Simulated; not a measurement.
# AlH₃: settings compared

Run with:

```bash
dft run input.yaml --threads 1 --pin off --max-ram 2560MiB --backend cpu --events-out ev --progress --plain --runs-dir out
```

input.yaml:

```yaml
crystal:
  lattice:
    - [2.21320949, 1.27779483, 3.91433603]
    - [-2.21320949, 1.27779483, 3.91433603]
    - [0.0, -2.55558966, 3.91433603]
  atoms:
    - { symbol: Al, position: [0.0, 0.0, 0.0] }
    - { symbol: Al, position: [0.5, 0.5, 0.5] }
    - { symbol: H, position: [0.878, 0.622, 0.25] }
    - { symbol: H, position: [0.25, 0.878, 0.622] }
    - { symbol: H, position: [0.622, 0.25, 0.878] }
    - { symbol: H, position: [0.122, 0.378, 0.75] }
    - { symbol: H, position: [0.75, 0.122, 0.378] }
    - { symbol: H, position: [0.378, 0.75, 0.122] }
  symmetry: { tolerance: 0.0003 }
kpoints:
  mp_grid: { grid: [5, 5, 5], shift: [0, 0, 0] }
magnetization:
  spin_polarized: false
scf:
  occupations: { method: fermi_dirac, width: 0.0113 }
hamiltonian:
  pseudopotentials: { kind: paw }
  xc: r2scan
basis:
  ecutwfc: 500
output:
  forces: true
  stress: true
  eigenvalues: true
```

Origin of the cell: a database entry, scaled a little.

Output of this run (shortened):

```
SCF iter   1: F=—  HF=-1177.013406 eV  Δρ=4.07e-3  dr2=1.07e-2  dr2_τ=3.28e-2
SCF iter   2: F=—  HF=-1177.044373 eV  Δρ=3.40e-3  dr2=6.74e-3  dr2_τ=6.15e-5  defer=41
SCF iter   3: F=—  HF=-1177.044074 eV  Δρ=1.90e-3  dr2=1.87e-3  dr2_τ=4.14e-5  defer=22
SCF iter   4: F=—  HF=-1177.044641 eV  Δρ=6.82e-4  dr2=2.31e-4  dr2_τ=3.59e-6  defer=22
SCF iter   5: F=—  HF=-1177.044634 eV  Δρ=3.44e-5  dr2=6.86e-7  dr2_τ=3.45e-8  defer=22
SCF iter   6: F=—  HF=-1177.044635 eV  Δρ=1.93e-5  dr2=1.85e-7  dr2_τ=2.29e-9
SCF iter   7: F=-1177.044635 eV  HF=-1177.044635 eV  Δρ=5.78e-6  dr2=1.60e-8  dr2_τ=3.84e-10
SCF 1 converged in 7 iterations: F = -1177.044635 eV  dr2 = 1.60e-8
SCF converged after 7 iterations
Free energy (F): -1177.044635 eV
Harris-Foulkes:  -1177.044635 eV  (|F-HF|=1.88e-10)
Internal energy: -1177.044635 eV  (E = F + TS)
E sigma→0 (E₀):  -1177.044635 eV
Fermi energy:    2.402246 eV
--- Per-component energies (eV) ---
  E_band       = -28.368983
  E_kinetic    = 135.816930
  E_local      = -94.796285  (includes V_loc(G=0)·N_el)
  E_nonlocal   = 27.304545
  E_hartree    = 24.920594
  E_xc         = -130.513449
  E_vxc        = -141.171779  (∫ρ·V_xc dr)
  E_paw        = -949.516289  (= ΣΔE_a)
  E_vpaw       = -11.161880  (= ΣTr[D̂ρ^β])
  E_aug_tail   = -0.002849  (compensation charges beyond the density's cutoff)
  E_vtau       = 5.801890  (kinetic-family band-sum trace: ∫τ·v_τ [+ j·A + Jᵃ·Aᵃ] dr)
  E_ewald      = -190.137615
  E_core_change = -0.120216  (= ΣΔE_core)
  E_smearing   = -0.000000  (= −TS)
  Σ components = -1177.044635   (vs F -1177.044635, Δ=0.00e0)
--- Forces (eV/Å), atoms counted from 1 ---
  atom   1  Al     0.000000     0.000000     0.000000
  atom   2  Al     0.000000     0.000000     0.000000
  atom   3  H      0.003549     0.000000     0.000000
  atom   4  H     -0.001775     0.003074     0.000000
  atom   5  H     -0.001775    -0.003074    -0.000000
  atom   6  H     -0.003549     0.000000    -0.000000
  atom   7  H      0.001775    -0.003074    -0.000000
  atom   8  H      0.001775     0.003074     0.000000
  max |Σ_I F_I| component: 4.34e-19 eV/Å
--- Stress (GPa, compression-positive) ---
        0.223349      -0.000000      -0.000000
       -0.000000       0.223349      -0.000000
       -0.000000      -0.000000       0.300017
  P = ⅓ Tr σ = 0.2489 GPa (2.489 kbar)
```

The same input was run again with these changes:

1. `basis.xc_grid` default → 1
2. `basis.xc_grid` default → 1; `magnetization` { spin_polarized: false } → { spin_polarized: true } (starts: small); typed moments: Al1 0.2, Al2 0.2, H3 0.2, H4 0.2, H5 0.2, H6 0.2, H7 0.2, H8 0.2
3. `basis.ecutrho_ratio` default → 9; `accuracy` default → medium
4. `hamiltonian.xc` r2scan → pbesol

```
 run        end  SCF iterations  P (GPa)  max force component (eV/Å)  moment (μB)  ΔE(σ→0) (meV/atom)
base  converged               7     0.25                       0.004            –                   0
   1  converged               7     0.24                       0.004            –                0.10
   2  converged              14     0.24                       0.004         0.00                0.10
   3  converged               7     0.25                       0.004            –                0.00
   4  converged               6     1.33                       0.133            –                   –
```

Energies are compared only where functional, datasets, charge and starting cell are the same.

Run 2: a starting moment was lost.

Time of the base run: 4.2 s on 1 thread of Arm Neoverse V2 (shared host), peak memory 0.56 GiB, from the program's own first density.
